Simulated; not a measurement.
**Cancellation of cutoff errors in Al₂Ru**

Computed with an electronic-structure code, DFT r2SCAN, scalar-relativistic, plane waves, PAW.

```yaml
crystal:
  lattice:
    - [-1.56042, 1.56042, 4.22181]
    - [1.56042, -1.56042, 4.22181]
    - [1.56042, 1.56042, -4.22181]
  atoms:
    - { symbol: Al, position: [0.65920, 0.65920, 0.00000] }
    - { symbol: Al, position: [0.34080, 0.34080, 0.00000] }
    - { symbol: Ru, position: [0.00000, 0.00000, 0.00000] }
```

```
Γ-centred k-mesh : 18×18×18
occupation rule  : Gaussian smearing, 0.1 eV
spin treatment   : unpolarised
```

A second cell has all atoms moved and the lattice slightly strained:

```yaml
crystal:
  lattice:
    - [-1.58076, 1.59698, 4.25582]
    - [1.54638, -1.54672, 4.22454]
    - [1.56145, 1.52740, -4.23725]
  atoms:
    - { symbol: Al, position: [0.63676, 0.68697, 0.01611] }
    - { symbol: Al, position: [0.31209, 0.36472, 0.02644] }
    - { symbol: Ru, position: [0.00039, 0.99381, 0.02013] }
```

It ran on a 10×10×12 mesh, another than the first cell's, which shifts the difference by nearly the same amount at every cutoff. Both were run at several values of the cutoff; energies per atom at zero smearing, errors against the largest value (600 eV), which isn't proved converged itself.

```tsv
cutoff	error, first cell (meV)	error, second cell (meV)
200 eV	3217.99	3230.90
250 eV	594.11	590.63
300 eV	85.42	85.76
350 eV	10.93	11.18
500 eV	0.70	0.71
```

At the largest value the second cell lies 40.86 meV/atom above the first. What is the error of that difference at each value, and where does each quantity come within 1 meV/atom?

The error of the difference is the second cell's error less the first's:
```csv
cutoff,difference (meV),its error (meV)
200 eV,53.77,12.92
250 eV,37.38,-3.48
300 eV,41.20,0.34
350 eV,41.10,0.24
500 eV,40.87,0.01
```

The first cell's total energy stays within 1 meV/atom from 500 eV on, the difference from 300 eV on. Most of the error cancels, by a factor of about 171 in the median. A missing short wave mostly misdescribes the region near each nucleus, which both cells share; what doesn't cancel comes largely from the change of volume and bonding.

The total energies fall steadily towards their limit, as the variational principle demands for a growing basis, but their difference has no such bound: it is too large at 200 eV, too small at 250 eV and slightly too large again from 300 eV. Agreement at a single low cutoff could therefore be accidental; here the small errors at all higher cutoffs support the result.

The slowly converging part probably comes mainly from the compact Ru 4d shell, since the Al 3s and 3p states are much smoother. Moving the atoms changes the Al–Ru hybridisation and the tails of the d orbitals, but hardly their shape close to the nucleus, so most of the error is common to both cells. As the two volumes are nearly equal, the remainder probably reflects the altered bonding more than the change of volume. The same cancellation can't be assumed for stresses or for formation energies from the elements, where the basis or the surroundings of Ru change far more.

Run times: 12 timed runs behind this (r2SCAN single point; inputs of 3 atoms) took 11 to 79 s of wall time each (median 25 s), on one thread of Intel Xeon 6975P-C (Granite Rapids) or Intel Xeon Platinum 8259CL (Skylake/Cascade Lake). Launch command: `dft run input.yaml --threads 1 --pin off --max-ram 2560MiB --backend cpu --events-out ev --progress --plain --runs-dir out`. The hosts were shared with other jobs. The program was a development build.
